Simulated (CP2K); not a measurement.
The system is YCu.

```
CELL_PARAMETERS angstrom
3.45812 0.00000 0.00000
0.00000 3.45812 0.00000
0.00000 0.00000 3.45812
ATOMIC_POSITIONS crystal
Y 0.00000 0.00000 0.00000
Cu 0.50000 0.50000 0.50000
```

The cell comes from a database or a generator and needn't be the stable form of this composition.

Base run:

| Quantity | Value |
| --- | --- |
| Program | CP2K 2026.2 |
| Functional | PBE |
| Potentials or basis | GTH_POTENTIALS Y GTH-PADE-q11, Cu GTH-PADE-q11; DZVP-MOLOPT-SR-GTH basis |
| Density cutoff | 6123 eV |
| k mesh | 8 × 8 × 8 |
| Occupations | fermi-dirac, width 0.05 eV |
| Spin | no spin polarisation |

Its results: band gap on the k mesh none (metal or under the smearing width); pressure 0.7 GPa.

**Question.** The run is repeated on the same cell with these changes: potentials or basis from GTH_POTENTIALS Y GTH-PADE-q11, Cu GTH-PADE-q11; DZVP-MOLOPT-SR-GTH basis to GTH_POTENTIALS Y GTH-PBE-q11, Cu GTH-PBE-q11; DZVP-MOLOPT-SR-GTH basis; potentials from Y GTH-PADE-q11 of GTH_POTENTIALS, Cu GTH-PADE-q11 of GTH_POTENTIALS to Y GTH-PBE-q11 of GTH_POTENTIALS, Cu GTH-PBE-q11 of GTH_POTENTIALS. What comes out?

**Answer.** Band gap on the k mesh none (metal or under the smearing width); pressure 1.9 GPa.

Caveats: the basis of atomic orbitals isn't converged, which shifts pressures, moduli and gaps; the potentials were made for another functional, which shifts forces and pressure (some runs).

Two timed runs behind this (PBE single point; inputs of 2 atoms) took 67 s of wall time each, on one thread of Arm Neoverse V2. Launch command: `OMP_NUM_THREADS=1 cp2k.psmp -i ycu_scf.inp -o ycu_scf.out`. The hosts were shared, so the times are rough.
